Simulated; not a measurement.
## Calculated gradients around a point defect for YF3 with Al replacing Y

Defect: Al replacing Y, neutral cell, 32 atoms; a supercell of YF3 (space group Pnma) built from a computed structure from the Materials Project (it need not be an observed phase), with all atoms left at the host's positions.

Space group Cm (No. 8); a = 8.7108, b = 13.7124, c = 7.7316 Å, β = 124.29°.

| site | Wyckoff | site symmetry | x | y | z |
| --- | --- | --- | --- | --- | --- |
| Al | 2a | m | 0.0279 | 0.5000 | 0.3692 |
| Y2 | 2a | m | 0.5279 | 0.5000 | 0.3692 |
| Y3 | 4b | 1 | 0.1588 | 0.7500 | 0.1308 |
| Y5 | 2a | m | 0.0912 | 0.5000 | 0.8692 |
| Y6 | 2a | m | 0.5912 | 0.5000 | 0.8692 |
| Y7 | 4b | 1 | 0.2221 | 0.7500 | 0.6308 |
| F9 | 4b | 1 | 0.9829 | 0.3435 | 0.8345 |
| F10 | 4b | 1 | 0.9829 | 0.8435 | 0.8345 |
| F11 | 4b | 1 | 0.1485 | 0.4065 | 0.6655 |
| F12 | 4b | 1 | 0.6485 | 0.4065 | 0.6655 |
| F13 | 4b | 1 | 0.1015 | 0.6565 | 0.3345 |
| F14 | 4b | 1 | 0.6015 | 0.6565 | 0.3345 |
| F15 | 4b | 1 | 0.7671 | 0.5935 | 0.1655 |
| F16 | 4b | 1 | 0.2671 | 0.5935 | 0.1655 |
| F17 | 4b | 1 | 0.9071 | 0.2500 | 0.4782 |
| F19 | 2a | m | 0.9289 | 0.0000 | 0.0218 |
| F20 | 2a | m | 0.9289 | 0.5000 | 0.0218 |
| F21 | 4b | 1 | 0.8211 | 0.7500 | 0.9782 |
| F23 | 2a | m | 0.8429 | 0.5000 | 0.5218 |
| F24 | 2a | m | 0.8429 | 0.0000 | 0.5218 |

One atom of each set is listed; the run and its k-mesh use a cell of 32 atoms with edges of 8.12, 7.73, 9.37 Å.

Computed with an electronic-structure code: DFT, PBE, plane waves and PAW, scalar-relativistic, 420 eV cutoff, Γ-centred 3×3×3 k-points, Fermi–Dirac smearing 0.01 eV.

C_Q = eQV_zz/h, which is 24.18 MHz for Q = 1 b and V_zz = 10²¹ V/m²; η = (V_xx − V_yy)/V_zz.

Moments used: Q(27Al) = 146.6 mb. A dash for C_Q marks nuclei without such a moment.

The last gradient column comes from a run on the pure host: its own cell of 16 atoms at the same lattice, PBE, 4×4×6 k-points, atoms as given. Small differences can come from the two k-meshes. Its pressure is 4 GPa.

Problem. What gradients do the nuclei at and around the defect feel?

Solution. The run is not spin-polarised.

```json
{"site": "Al", "atoms alike": "1", "distance (Å)": "0.00", "to the next image (Å)": "7.73", "V_zz (10²¹ V/m²)": "0.80", "η": "0.55", "C_Q (MHz)": "2.82", "V_zz (η) in the pure host": "Y 6.56 (0.45)"}
{"site": "F15", "atoms alike": "2", "distance (Å)": "2.29", "to the next image (Å)": "6.03", "V_zz (10²¹ V/m²)": "7.54", "η": "0.99", "C_Q (MHz)": "–", "V_zz (η) in the pure host": "-5.25 (0.49)"}
{"site": "F24", "atoms alike": "1", "distance (Å)": "2.30", "to the next image (Å)": "5.87", "V_zz (10²¹ V/m²)": "9.12", "η": "0.81", "C_Q (MHz)": "–", "V_zz (η) in the pure host": "-5.62 (0.39)"}
{"site": "F13", "atoms alike": "2", "distance (Å)": "2.30", "to the next image (Å)": "5.91", "V_zz (10²¹ V/m²)": "8.11", "η": "0.83", "C_Q (MHz)": "–", "V_zz (η) in the pure host": "-5.25 (0.49)"}
{"site": "F11", "atoms alike": "2", "distance (Å)": "2.30", "to the next image (Å)": "6.23", "V_zz (10²¹ V/m²)": "-7.76", "η": "0.65", "C_Q (MHz)": "–", "V_zz (η) in the pure host": "-5.25 (0.49)"}
{"site": "F20", "atoms alike": "1", "distance (Å)": "2.31", "to the next image (Å)": "5.58", "V_zz (10²¹ V/m²)": "-8.27", "η": "0.88", "C_Q (MHz)": "–", "V_zz (η) in the pure host": "-5.62 (0.39)"}
{"site": "Y5", "atoms alike": "1", "distance (Å)": "3.58", "to the next image (Å)": "4.20", "V_zz (10²¹ V/m²)": "6.81", "η": "0.47", "C_Q (MHz)": "–", "V_zz (η) in the pure host": "6.56 (0.45)"}
{"site": "Y2", "atoms alike": "1", "distance (Å)": "4.36", "to the next image (Å)": "4.36", "V_zz (10²¹ V/m²)": "6.56", "η": "0.44", "C_Q (MHz)": "–", "V_zz (η) in the pure host": "6.56 (0.45)"}
{"site": "F12", "atoms alike": "2", "distance (Å)": "4.68", "to the next image (Å)": "4.71", "V_zz (10²¹ V/m²)": "-5.18", "η": "0.51", "C_Q (MHz)": "–", "V_zz (η) in the pure host": "-5.25 (0.49)"}
```

The nearest sites are listed, then the nearest (where missing) and the farthest of each element: 9 of 20 sites, with |V_zz| up to 6.87 on the others.

Against the pure host, among the host's own atoms, the gradient tensor moves most on F24 at 2.30 Å, by 5.22 along its most changed direction (V_zz from -5.62 to 9.12, now along another axis); on F12, the farthest listed (4.68 Å), it moves by 0.10. On F15, F24 and F13 the largest value lies along another axis than in the host, so the two V_zz can't be compared directly.

The impurity has 9 F at 2.29–2.48 Å.

The defect repeats with the cell of 32 atoms, so it feels its images. Y2 and F12 lie about as near to a second image as to the first, so V_zz and η there (zeros too) aren't those beside a lone defect. Without spin–orbit coupling (the program notes it for Y) the gradients can shift by some per cent, and by up to a factor of two, as the program warns. The neighbours have not yet relaxed around the defect (largest force 1.5 eV/Å), and relaxing can change the values around it severalfold. Where η is near 1 the sign of V_zz means little.

The run took 62 s of wall time (62 s of CPU time) and 1 GiB at its peak, on 1 thread of Intel Xeon Platinum 8488C (Sapphire Rapids) (x86_64; 16 cores open to the job, memory cap 3.0 GiB, no GPU), a shared host with a load of 0.3 a core.
